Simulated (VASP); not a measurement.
Write the native input for VASP 6.6.1 that does the following.

- Task: relaxation of cell and atoms
- Functional: PBEsol
- Dispersion: D3(BJ)
- Potentials or basis: VASP PAW PBE potentials, release 64 (Ge_d, P, Mg)
- Cutoff: 600 eV
- k mesh: 5 × 5 × 5
- Occupations: fermi-dirac, width 0.05 eV
- Spin: no spin polarisation
- Further INCAR settings: ALGO = Normal; EDIFF = 1e-06; IBRION = 2; EDIFFG = -0.005; NSW = 40; ISIF = 3

The structure of MgGeP2 lies in POSCAR:

```
MgGeP2
1.0
   -2.8796417686      2.8796417686      5.3120331278
    2.8796417686     -2.8796417686      5.3120331278
    2.8796417686      2.8796417686     -5.3120331278
Ge P Mg
2 4 2
Direct
    0.7500000000      0.2500000000      0.5000000000
    0.0000000000      0.0000000000      0.0000000000
    0.6554368600      0.1250000000      0.0304368600
    0.0945631400      0.6250000000      0.9695631400
    0.3750000000      0.3445631400      0.4695631400
    0.8750000000      0.9054368600      0.5304368600
    0.2500000000      0.7500000000      0.5000000000
    0.5000000000      0.5000000000      0.0000000000
```

The cell comes from a database or a generator and needn't be the stable form of this composition.

One way to write it, as run:

INCAR

```
  PREC = Accurate
  ENCUT = 600
  EDIFF = 1E-6
  ISMEAR = -1
  SIGMA = 0.05
  LREAL = False
  LASPH = True
  NELM = 80
  ALGO = Normal
  ISIF = 3
  LWAVE = False
  LCHARG = False
  GGA = PS
  IVDW = 12
  IBRION = 2
  NSW = 40
  EDIFFG = -0.005
```

KPOINTS

```
Automatic mesh
0
Gamma
  5 5 5
```

Potentials or basis: VASP PAW PBE potentials, release 64 (Ge_d, P, Mg).

Command:

```bash
$ cat potpaw_PBE.64/Ge_d/POTCAR potpaw_PBE.64/P/POTCAR potpaw_PBE.64/Mg/POTCAR > POTCAR
$ mpirun -np 1 vasp_std > vasp.out
```

Results of the run:

| Quantity | Value |
| --- | --- |
| Relaxed volume | 21.32 Å³/atom |
| Relaxed cell | a = 6.590 Å, b = 6.590 Å, c = 6.590 Å, α = 128.47°, β = 128.47°, γ = 75.86° |
| Space group after relaxing (to 0.05 Å) | I-42d (No. 122) |
| Energy gained by relaxing | 5.2 meV/atom |
| Ionic steps | 11 |
| Pressure after relaxing | 0.0 GPa |
| Band gap on the k mesh | 1.20 eV, direct |
| Dispersion energy per atom | -0.275 eV |

Caveat: the PAW data sets were made with another functional, which shifts forces and pressure a little; an odd mesh through Γ misses points on the zone boundary, where band edges often lie.

Wall time 15 min on 1 thread of Intel(R) Xeon(R) Platinum 8488C (Sapphire Rapids), on a shared host, peak memory 0.51 GiB.
